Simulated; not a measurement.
Run this with the program's Python interface and show what comes out.

`ag3o.py`:
```python
"""Dry run for Ag3O: grids, bands and k-points."""

import warnings

import dft as az

FUNCTIONAL = "LDA"
WIDTH_EV = 0.1
MAX_ITERATIONS = 100

warnings.simplefilter("ignore", az.DeckWarning)

cell = (
    az.Lattice.from_parameters(5.318, 5.318, 4.951, alpha=90, beta=90, gamma=120)
    .space_group(162)
    .atom("Ag", (0.31085, 0.0, 0.2228))
    .atom("O", (1 / 3, 2 / 3, 0.5))
)

calc = (
    cell.calculation()
    .functional(FUNCTIONAL)
    .basis(24 * az.Ha, density_ratio=8)
    .kpoints(4, center="gamma")
    .occupations(az.OccupationsMethod.GAUSSIAN, width=WIDTH_EV)
    .scf(max_iterations=MAX_ITERATIONS)
)
session = calc.session()
print("features:", ", ".join(session.active_features))
print("SCF threshold (eV):", session.dr2_threshold)
planned = session.plan(dry_run=True)
told = planned.describe()
for name in ("ecut_ev", "ecutrho_ev", "n_bands", "nominal_top_band", "n_pw_range", "fft_dense", "fft_smooth", "n_sym_ops", "cell_volume_ang3"):
    print(f"{name:18s} {told[name]}")
print("irreducible k-points and weights")
for k, weight in zip(told.kpoints_frac, told.kweights):
    print(f"  {k[0]:8.4f} {k[1]:8.4f} {k[2]:8.4f}  {weight:.5f}")
```

```console
$ python ag3o.py
features: AnyPaw, Paw, LdaXc, GeneratedGeometry, FractionalOccupations, GaussianSmearing
SCF threshold (eV): None
ecut_ev            653.073269903712
ecutrho_ev         5224.586159229696
n_bands            71
nominal_top_band   63
n_pw_range         [4580, 4612]
fft_dense          [64, 64, 60]
fft_smooth         [45, 45, 45]
n_sym_ops          12
cell_volume_ang3   121.26074273814159
irreducible k-points and weights
    0.0000   0.0000   0.0000  0.01562
    0.0000   0.0000   0.2500  0.03125
    0.0000   0.0000  -0.5000  0.01562
    0.0000   0.2500   0.0000  0.09375
    0.0000   0.2500   0.2500  0.18750
    0.0000   0.2500  -0.5000  0.09375
    0.0000  -0.5000   0.0000  0.04688
    0.0000  -0.5000   0.2500  0.09375
    0.0000  -0.5000  -0.5000  0.04688
    0.2500   0.2500   0.0000  0.09375
    0.2500   0.2500   0.2500  0.09375
    0.2500   0.2500  -0.5000  0.09375
    0.2500   0.2500  -0.2500  0.09375
```

Timing: the run behind this (8 atoms in its input) needed 0.9 s of wall time on one thread of Intel Xeon 6975P-C (Granite Rapids). The host was shared, so the time is rough. The program was a development build.
